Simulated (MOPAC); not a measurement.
Settings test, MOPAC on Na2Te

Simulated with MOPAC 23.2.5. This is a test of settings. The cell began as a measured structure and was relaxed with r2SCAN in plane waves (unnamed code). All runs are without spin polarisation.

It is cubic, Fm-3m (No. 225); conventional cell a = 7.278 Å, 32.13 Å³ an atom. Na is surrounded by 4 Te at 3.15 Å; Te is surrounded by 8 Na at 3.15 Å.

The base run uses PM7 on a cluster of 96 atoms.

```
PM7 1SCF GRADIENTS AUX(PRECISION=6) THREADS=1
crystal as a cluster of 2x2x2 conventional cells

Na 9.097689 1 1.819538 1 1.819538 1
Na 12.736765 1 5.458613 1 5.458613 1
Te 7.278151 1 0.000000 1 0.000000 1
Na 12.736765 1 5.458613 1 1.819538 1
Na 1.819538 1 9.097689 1 5.458613 1
Te 10.917227 1 3.639076 1 0.000000 1
Na 12.736765 1 1.819538 1 5.458613 1
Na 1.819538 1 5.458613 1 9.097689 1
Te 10.917227 1 0.000000 1 3.639076 1
Na 1.819538 1 1.819538 1 1.819538 1
Na 5.458613 1 5.458613 1 5.458613 1
Te 0.000000 1 0.000000 1 0.000000 1
Na 5.458613 1 5.458613 1 1.819538 1
Na 9.097689 1 9.097689 1 5.458613 1
Te 3.639076 1 3.639076 1 0.000000 1
Na 9.097689 1 9.097689 1 1.819538 1
Na 12.736765 1 12.736765 1 5.458613 1
Te 7.278151 1 7.278151 1 0.000000 1
Na 12.736765 1 12.736765 1 1.819538 1
Na 1.819538 1 1.819538 1 5.458613 1
Te 10.917227 1 10.917227 1 0.000000 1
Na 5.458613 1 1.819538 1 5.458613 1
Na 9.097689 1 5.458613 1 9.097689 1
[... 59 lines left out ...]
Na 9.097689 1 1.819538 1 12.736765 1
Te 3.639076 1 10.917227 1 7.278151 1
Na 1.819538 1 5.458613 1 12.736765 1
Na 5.458613 1 9.097689 1 1.819538 1
Te 0.000000 1 3.639076 1 10.917227 1
Na 5.458613 1 9.097689 1 12.736765 1
Na 9.097689 1 12.736765 1 1.819538 1
Te 3.639076 1 7.278151 1 10.917227 1
Na 9.097689 1 12.736765 1 12.736765 1
Na 12.736765 1 1.819538 1 1.819538 1
Te 7.278151 1 10.917227 1 10.917227 1
Na 1.819538 1 12.736765 1 12.736765 1
Na 5.458613 1 1.819538 1 1.819538 1
Te 0.000000 1 10.917227 1 10.917227 1
Tv 14.556303 1 0.000000 1 0.000000 1
Tv 0.000000 1 14.556303 1 0.000000 1
Tv 0.000000 1 0.000000 1 14.556303 1
```

Command: `mopac run.mop`. It took 2.2 s on 1 thread of Arm Neoverse V1, on a shared host, peak memory 0.03 GiB.

It converged with a gap of 10.92 eV. MOPAC's gap is a Hartree-Fock orbital gap, usually far wider than a measured one, and its energy is the heat of formation.

Each further run moved one setting: method (Hamiltonian); CUTOFP (reach of the lattice sums in Å); cluster (size of the cluster in conventional cells). Changes are from the base run, which isn't itself converged in every setting; energies of another Hamiltonian, functional, basis or charge aren't compared.

| setting | how it ended | gap change (eV) | energy change (meV/atom) | time (s) |
| --- | --- | --- | --- | --- |
| method = RM1 | refused | – | – | 0.05 |
| method = PM6-ORG | refused | – | – | 0.05 |
| method = PM6-D3H4 | converged | -4.70 | – | 2.5 |
| CUTOFP = 40 | converged | 0.00 | 1.5 | 2.9 |
| method = PM8 (poor on purpose) | refused | – | – | 0.05 |
| cluster = 1x1x1 (poor on purpose) | converged | -0.01 | -82.0 | 0.2 |

With method = RM1 nothing was computed: the Hamiltonian has no parameters for an element here. With method = PM6-ORG nothing was computed: the Hamiltonian has no parameters for an element here. With method = PM8 nothing was computed: the Hamiltonian has no parameters for an element here.

The end of the log, shortened, for method = RM1:

```
    NO.       ATOM           X           Y           Z
 DATA ARE NOT AVAILABLE FOR ELEMENT NO. 11
 DATA ARE NOT AVAILABLE FOR ELEMENT NO. 52
          SOME ELEMENTS HAVE BEEN SPECIFIED FOR WHICH
          NO PARAMETERS ARE AVAILABLE.  CALCULATION STOPPED.
          Parameters for some elements are missing
           Empirical Formula: Na64 Te32  =    96 atoms
 *     Error and normal termination messages reported in this calculation     *
 * Parameters for some elements are missing                                   *
 * JOB ENDED NORMALLY                                                         *
 TOTAL JOB TIME:             0.01 SECONDS
 == MOPAC DONE ==
```

No spin-orbit coupling is included; it can move band edges with weight on the heavy atoms by tenths of an eV.
